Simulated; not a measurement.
Wires are cut from relaxed bulk YMg (Pm-3m, 27.50 Å³/atom, gap on the mesh 0.00 eV); atoms and period are relaxed, and energies count from that bulk.

Theory: DFT PBE, scalar-relativistic, plane waves, PAW.

Cutoff 420 eV, Gaussian smearing of 0.05 eV, energies at zero smearing, symmetry of each start kept, no spin polarisation.

| start | atoms | k mesh | excess energy (eV per host atom) | line energy (eV/Å) | period (Å) | gap on the mesh (eV) | highest filled level or Fermi level under vacuum (eV) |
| --- | --- | --- | --- | --- | --- | --- | --- |
| [001] wire, 8 host atoms a period | 8 | 1×1×9 | 0.849 | 1.936 | 3.509 | 0 | 3.04 |
| [001] wire, 16 host atoms a period | 16 | 1×1×9 | 0.581 | 2.698 | 3.445 | 0 | - |

Each run keeps its start's symmetry and one magnetic start, so lower states can exist.

Cost: 2 runs of about 16 core-minutes in all, on Intel Xeon Platinum 8259CL (Skylake/Cascade Lake) (shared hosts).